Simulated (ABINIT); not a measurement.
Here is an ABINIT 10.8.3 (patched build) calculation.

The input run.abi:

```
# Datasets: one volume each
ndtset 7
getwfk -1
scalecart1 3*0.9795861087
scalecart2 3*0.9864848297
scalecart3 3*0.9932883884
scalecart4 3*1.0000000000
scalecart5 3*1.0066227096
scalecart6 3*1.0131594038
scalecart7 3*1.0196128224

# Pseudopotentials
pp_dirpath "./"
pseudos "Cr.upf, N.upf"

# Structure
acell 3.11106933 3.11106933 3.11106933 Angstrom
rprim
     0.0000000000     0.7071067812     0.7071067812
     0.7071067812     0.0000000000     0.7071067812
     0.7071067812     0.7071067812     0.0000000000
ntypat 2
znucl 24 7
natom 2
typat 1 2
xred
     0.7500000000     0.7500000000     0.7500000000
     0.0000000000     0.0000000000     0.0000000000

# Plane-wave basis
ecut 47.0

# k points
kptopt 1
ngkpt 10 10 10
nshiftk 1
shiftk 0.0 0.0 0.0

# Exchange and correlation
ixc -116133

# Bands and occupations
nband 15
occopt 3
tsmear 0.05 eV

# Spin
nsppol 2
spinat
     0.0000000000     0.0000000000     3.0000000000
     0.0000000000     0.0000000000     0.0000000000

# SCF cycle
nstep 100
tolvrs 1.0e-10

# Output
iomode 3
prtwf 1
prtden 0
prteig 0
prtebands 0
enunit 2
```

Potentials or basis: PseudoDojo NC SR PBEsol v0.4.1 standard.

Run with:

```console
$ abinit run.abi > log 2>&1
```

What does it give for the pressure derivative of the bulk modulus?

4.5 (rough: it moves with the points fitted).

What does it give for the bulk modulus?

230 GPa.

Predict the equilibrium volume.

10.24 Å³/atom.

Energy against volume, from the lowest point:
```csv
volume (Å³/atom),energy (meV/atom)
10.007,3.98
10.220,0.00
10.433,2.47
10.646,10.76
10.859,24.09
11.072,41.94
11.285,63.99
```

Caveat: pressures at fixed basis lie under the slope of the energies.

Time and hardware: the PBEsol equation of state behind this (2 atoms in its input) took 12 min of wall time on one thread of Arm Neoverse V1. The host was shared with other jobs.
